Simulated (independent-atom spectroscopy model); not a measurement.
**Eu₂TiO₄: X-ray fluorescence**

Material: Eu₂TiO₄, density 7.391 g/cm³ (from a DFT-relaxed cell). Simulated primary fluorescence of a thick homogeneous sample (Sherman equation, xraylib cascade cross sections); no secondary enhancement or detector response. Only a fixed set of main lines is modelled (Kα, Kβ; from Sc Lℓ, Lη, Lα, Lβ1-4,6,15, Lγ1-3; from Gd Mα and Mβ, which are rough), and Siegbahn partners within 80 eV are merged at their weighted mean. Lines under 1 keV or 0.3 % are left out.

Input settings:

```yaml
task: "xrf"
elements: ["Eu", "Ti", "O"]
counts: [2, 1, 4]
density: 7.391   # g/cm^3
photon_energy: 59.54   # keV
incidence_angle: 90   # deg
take_off_angle: 30   # deg
```

Conditions: 59.54 keV photons, incidence 90°, take-off 30° from the surface.

```csv
energy (keV),assignment,relative intensity,depth (μm)
5.843,"Eu Lα1,2",0.63,2.8
6.457,Eu Lβ1,0.45,3.7
40.902,Eu Kα2,54.2,73
41.542,Eu Kα1,100.0,75
46.905,Eu Kβ3,12.2,87
47.038,Eu Kβ1,23.7,87
48.253,Eu Kβ2,8.3,90
```

The depth is the 1/e sampling depth of each line in this geometry.

No peak is listed for Ti, O: its lines are not excited, lie outside the range or fall under the cut.
